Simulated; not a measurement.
## SnPt: band structure with r2SCAN

The system is SnPt.

```
Pt Sn
1.0
     4.10140    0.00000    0.00000
    -2.05070    3.55192    0.00000
     0.00000    0.00000    5.44050
Pt Sn
2 2
Direct
  0.00000 0.00000 0.50000
  0.00000 0.00000 0.00000
  0.66667 0.33333 0.75000
  0.33333 0.66667 0.25000
```

```yaml
Program: an electronic-structure code
Task: band structure
Functional: r2SCAN
Potentials_or_basis: built-in PAW
Cutoff: "500 eV (not typed: the program's choice for these potentials)"
k_mesh: 8 × 8 × 5
Occupations: fermi-dirac, width 0.05 eV
Spin: spin-orbit coupling, no magnetisation
Path: "[[\"G\", \"M\", \"K\", \"G\", \"A\", \"L\", \"H\", \"A\"], [\"L\", \"M\"], [\"K\", \"H\"]]"
Points_for_each_segment_of_the_path: 14
```

```yaml
Pressure: 3.2 GPa
Band_gap_on_the_k_mesh: none (metal or under the smearing width)
```

Stress tensor (GPa, compression positive):
```
3.35 0.00 0.00
0.00 3.35 0.00
0.00 0.00 2.98
```

Levels at the corners of the path, in eV from the Fermi level:
```tsv
point	band 62	band 63	band 64	band 65	band 66	band 67
Γ	1.15	1.29	1.29	2.25	2.25	4.08
M	-2.01	-1.88	-1.88	-1.59	-1.59	1.26
K	-1.85	-1.23	-1.23	0.55	0.55	0.56
Γ	1.15	1.29	1.29	2.25	2.25	4.08
A	1.19	1.19	1.19	3.90	3.90	3.90
L	-2.56	-2.56	-2.56	1.66	1.66	1.66
H	-1.49	-1.38	-1.38	-1.20	-1.20	-1.14
A	1.19	1.19	1.19	3.90	3.90	3.90
L	-2.56	-2.56	-2.56	1.66	1.66	1.66
M	-2.01	-1.88	-1.88	-1.59	-1.59	1.26
K	-1.85	-1.23	-1.23	0.55	0.55	0.56
H	-1.49	-1.38	-1.38	-1.20	-1.20	-1.14
```

Run time: 4 min on 2 threads of Arm Neoverse N1, on a shared host, peak memory 1.3 GiB.

Caveat: the PAW data sets come from PBE, with cores solved anew for the run's functional, which leaves a small shift of forces and pressure.
